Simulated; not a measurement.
MgSe: do energies and stresses tell the same story?

Computed with DFT PBE, scalar-relativistic, plane waves, PAW.

Plane waves to 420 eV, a k mesh through Γ of 8×8×8 on the computed 2-atom cell and Gaussian smearing (0.02 eV); no spin polarisation.

Relaxed cell: F-43m, a = 5.995 Å, b = 5.995 Å, c = 5.995 Å, α = 90.00°, β = 90.00°, γ = 90.00°, 2 atoms in the primitive cell. This zinc-blende form isn't the usual stable structure of the compound.

Energies at zero smearing and pressures from the stress tensor, at volumes with shape and atoms relaxed:
| V (Å³/atom) | E − E(first) (meV/atom) | P (GPa) |
| --- | --- | --- |
| 23.701 | 0.00 | 7.47 |
| 24.509 | -31.66 | 5.15 |
| 25.317 | -52.49 | 3.16 |
| 26.125 | -64.05 | 1.46 |
| 26.933 | -67.65 | 0.00 |
| 27.740 | -64.44 | -1.25 |
| 28.548 | -55.38 | -2.32 |
| 29.626 | -35.61 | -3.52 |

Question: Check P = −dE/dV between neighbouring volumes, and get the bulk modulus from the pressures alone.

Answer: With 1 eV/Å³ = 160.2 GPa:
```json
{"middle V (Å³/atom)": "24.105", "−ΔE/ΔV (GPa)": "6.278", "mean P (GPa)": "6.309"}
{"middle V (Å³/atom)": "24.913", "−ΔE/ΔV (GPa)": "4.130", "mean P (GPa)": "4.156"}
{"middle V (Å³/atom)": "25.721", "−ΔE/ΔV (GPa)": "2.291", "mean P (GPa)": "2.313"}
{"middle V (Å³/atom)": "26.529", "−ΔE/ΔV (GPa)": "0.715", "mean P (GPa)": "0.734"}
{"middle V (Å³/atom)": "27.337", "−ΔE/ΔV (GPa)": "-0.637", "mean P (GPa)": "-0.621"}
{"middle V (Å³/atom)": "28.144", "−ΔE/ΔV (GPa)": "-1.797", "mean P (GPa)": "-1.784"}
{"middle V (Å³/atom)": "29.087", "−ΔE/ΔV (GPa)": "-2.941", "mean P (GPa)": "-2.920"}
```

The two differ by 0.03 GPa at most. The mean of two end pressures misses the average over a step by about ΔV² P″/12, up to 0.03 GPa here; with that taken off 0.00 GPa remains. Around V = 26.933 Å³/atom, the two neighbours give B = −V ΔP/ΔV = 26.933 × 2.71 / 1.616 = 45.2 GPa, against B0 = 44.9 GPa from the Birch–Murnaghan fit of the energies.

Wall time of the runs with 2 atoms in the input, where recorded: PBE single point (8 runs), 1.4 to 19 s each on one thread of Intel Xeon Platinum 8488C (Sapphire Rapids); PBE cell relaxation, 19 s on one thread of Arm Neoverse N1. Launch command of the longest: `dft run input.yaml --threads 1 --pin off --max-ram 2560MiB --backend cpu --events-out ev --progress --plain --runs-dir out`. Each time covers all that its run computed. The hosts were shared, and the program was a development build.
